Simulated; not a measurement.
Trial inputs on NaMgF$_{3}$

All trials start from this input:

```yaml
crystal:
  lattice:
    - [3.950839, 0.0, 0.0]
    - [0.0, 3.950839, 0.0]
    - [0.0, 0.0, 3.950839]
  atoms:
    - { symbol: Na, position: [0.0, 0.0, 0.0] }
    - { symbol: Mg, position: [0.5, 0.5, 0.5] }
    - { symbol: F, position: [0.5, 0.5, 0.0] }
    - { symbol: F, position: [0.5, 0.0, 0.5] }
    - { symbol: F, position: [0.0, 0.5, 0.5] }
basis:
  ecutwfc: 420
kpoints:
  mp_grid: { grid: [4, 4, 4] }
hamiltonian:
  xc: pbe
scf:
  occupations: { method: gaussian, width: 0.1 }
output:
  forces: true
  stress: true
  eigenvalues: true
```

Command:

```bash
dft run input.yaml --threads 1 --pin off --max-ram 1331MiB --backend cpu --events-out ev --progress --plain --runs-dir out
```

The run converges in 6 SCF iterations on 10 irreducible k-points: pressure 0.22 GPa, gap on the sampled k-points 5.94 eV.

Settings here are deliberately varied, not converged. Each trial's input is given as a difference from the reference's; energies are extrapolated to zero smearing where there is one, and pressure is positive in compression. Charged cells sit in a uniform background, and their pressures hang on that convention.

Trial 1:

```diff
-basis:
-  ecutwfc: 420
+basis: {}
 hamiltonian:
-  xc: pbe
+  xc: blyp
+  pseudopotentials: { kind: nc }
 scf:
-  occupations: { method: gaussian, width: 0.1 }
+  occupations: { method: gaussian }
```

The run converges in 8 SCF iterations on 10 irreducible k-points: at 1320 eV, the cutoff that these potentials take when none is typed, pressure 1.31 GPa, gap on the sampled k-points 5.97 eV.

Trial 2:

```diff
 basis:
-  ecutwfc: 420
+  ecutwfc: 340
 scf:
-  occupations: { method: gaussian, width: 0.1 }
+  occupations: { method: fixed }
 output:
-  eigenvalues: true
+  eigenvalues: false
```

The run converges in 7 SCF iterations on 10 irreducible k-points: energy 101 meV per atom above the reference, pressure 0.42 GPa. It warns that the cutoff lies under the recommended one, 420 eV for these potentials.

Trial 3 (atoms moved):

```diff
 crystal:
   atoms:
-    - { symbol: Na, position: [0.0, 0.0, 0.0] }
-    - { symbol: Mg, position: [0.5, 0.5, 0.5] }
-    - { symbol: F, position: [0.5, 0.5, 0.0] }
-    - { symbol: F, position: [0.5, 0.0, 0.5] }
-    - { symbol: F, position: [0.0, 0.5, 0.5] }
+    - { symbol: Na, position: [-0.0106374443, -0.0051327261, 0.0046504635] }
+    - { symbol: Mg, position: [0.502686996, 0.5093694339, 0.5021457254] }
+    - { symbol: F, position: [0.5073326716, 0.5026868272, 0.0021507298] }
+    - { symbol: F, position: [0.4962751414, -0.0049324267, 0.4975129517] }
+    - { symbol: F, position: [-0.0062696336, 0.5093253975, 0.483507315] }
 basis:
-  ecutwfc: 420
+  ecutwfc: "11 Ha"
 kpoints:
-  mp_grid: { grid: [4, 4, 4] }
+  mp_grid: { grid: [2, 2, 2] }
 hamiltonian:
-  xc: pbe
+  xc: blyp
 scf:
+  max_iter: 20
```

The run converges in 6 SCF iterations on 8 irreducible k-points: pressure 0.84 GPa, largest force 0.608 eV/Å, gap on the sampled k-points 5.96 eV. It warns that the cutoff lies under the recommended one, 420 eV for these potentials. Forces of BLYP on these PAW sets can be off by 10 %.

Trial 4:

```diff
 crystal:
   lattice:
-    - [3.950839, 0.0, 0.0]
-    - [0.0, 3.950839, 0.0]
-    - [0.0, 0.0, 3.950839]
+    - [3.950839, 0.0, 0.0]
+    - [0.0, 3.950839, 0.0]
+    - [3.950839, 3.950839, 0.0]
+total_charge: 2
 scf:
-  occupations: { method: gaussian, width: 0.1 }
+  occupations: { method: tetrahedron }
+  max_iter: 96
```

The program refuses the input:

```text
Error: invalid value for `crystal.lattice`: the lattice is degenerate (Ω = 0 Å³): its volume is under 1e-10 Å³
```

Next try, with these keys changed back:

```diff
 crystal:
   lattice:
-    - [3.950839, 0.0, 0.0]
-    - [0.0, 3.950839, 0.0]
-    - [3.950839, 3.950839, 0.0]
+    - [3.950839, 0.0, 0.0]
+    - [0.0, 3.950839, 0.0]
+    - [0.0, 0.0, 3.950839]
```

The run converges in 11 SCF iterations on 10 irreducible k-points: pressure 21.31 GPa (with the neutralising background of the charged cell), no gap. It warns that the printed bands weren't solved further after the SCF; that forces and stress under tetrahedra may miss the energy's slope.

Trial 5:

```diff
 basis:
-  ecutwfc: 420
+  ecutwfc: "20 Ha"
+  ecutrho_ratio: -4
 kpoints:
-  mp_grid: { grid: [4, 4, 4] }
+  mp_grid: { grid: [1, 4, 2], shift: [0.5, 0.5, 0.5] }
 hamiltonian:
+  dispersion: d4
 scf:
+  max_iter: 93
```

The program refuses the input:

```text
Error: YAML parse error: error: line 14 column 18: invalid u32
```

Next try, with these keys changed back:

```diff
 basis:
-  ecutrho_ratio: -4
```

The run converges in 7 SCF iterations on 2 irreducible k-points: pressure -2.55 GPa, gap on the sampled k-points 9.53 eV. It warns that the mesh lowers the symmetry.

Trial 6 (volume scaled):

```diff
 crystal:
   lattice:
-    - [3.950839, 0.0, 0.0]
-    - [0.0, 3.950839, 0.0]
-    - [0.0, 0.0, 3.950839]
+    - [3.8987955473, 0.0, 0.0]
+    - [0.0, 3.8987955473, 0.0]
+    - [0.0, 0.0, 3.8987955473]
-basis:
-  ecutwfc: 420
+basis: {}
 kpoints:
-  mp_grid: { grid: [4, 4, 4] }
+  mp_grid: { grid: [1, 1, 1], shift: [0.25, 0.25, 0.25] }
+magnetization:
+  spin_polarized: true
+  initial_magnetization: 2.0
+  spin_locking: { lock_magnetization: hard }
```

The run converges in 12 SCF iterations on 1 irreducible k-point: energy 1.79 eV per atom above the reference, pressure 20.79 GPa, cell moment 2.00 μB. It warns that the SCF threshold is loose for the stress.

Wall times with 5 atoms in the input, where recorded: PBE+D4 single point, 2.8 s; PBE single point (4 runs), 2.6 to 3.5 s each; BLYP single point (2 runs), 2.1 to 7.3 s each. They ran on one thread (processor not recorded). Each time covers all that its run computed. The program was a development build.
